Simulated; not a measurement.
# Stress against strain in AgI

```xyz
4
Lattice="4.5800 0.0000 0.0000 0.0000 4.5800 0.0000 0.0000 0.0000 6.0000" Properties=species:S:1:pos:R:3 pbc="T T T"
Ag    0.0000    0.0000    0.0000
Ag    2.2900    2.2900    0.0000
I     2.2900    0.0000    1.8000
I     0.0000    2.2900    4.2000
```

Atom numbers follow the list: Ag1, Ag2, I3, I4.

The cell is COD entry 1509387, as deposited and not checked against the literature; nothing was relaxed.

Spin–orbit coupling is left out, though it moves levels of the heavy atoms by tenths of an eV or more.

Level of theory: DFT, PBEsol, all-electron LAPW, scalar-relativistic.

Sampling and basis: a Γ-centred 5×5×4 k mesh, Fermi–Dirac smearing of 0.01 eV, basis error target 1 meV/atom, no spin polarisation.

The strain is applied along the Cartesian axes of the cell as listed (the other components stay zero). Fractional coordinates are held (clamped ions).

σ is the change of stress from the unstrained cell, whose pressure is -2.22 GPa (positive in compression); in σ tension is positive, so slopes are stress–strain coefficients at that pressure.

Only quantities that a quadratic follows smoothly over the whole series are listed; rougher ones are left out.

```csv
εzz,σzz (GPa),σxx (GPa)
-0.0300,-1.25,-0.92
-0.0200,-0.82,-0.59
0.0000,0.00,0.00
0.0100,0.39,0.26
0.0200,0.76,0.50
0.0300,1.12,0.73
```

Question: Fit the series and read off the stiffness at zero strain.

Answer: Least-squares fits y = p0 + p1 x + p2 x² to the rows give σzz (GPa): p1 = 39.5, p2 = -73; σxx (GPa): p1 = 27.4, p2 = -100. So C33 = 40 GPa and C13 = 27 GPa, for these axes.

Question: One run, at εzz = -0.0100, is withheld. Predict its row.

Answer: The fits give -0.40, -0.29; the run gave -0.40, -0.28.

Run times: 7 timed runs behind this (inputs of 4 atoms) needed 30 to 93 s of wall time each (median 41 s), on one thread of Arm Neoverse V1 or Intel Xeon Platinum 8488C (Sapphire Rapids). Launch command: `dft run input.yaml --threads 1 --pin off --max-ram 6144MiB --backend cpu --events-out ev --progress --plain --runs-dir out`. The hosts were shared, so the times are rough. The program was a development build.
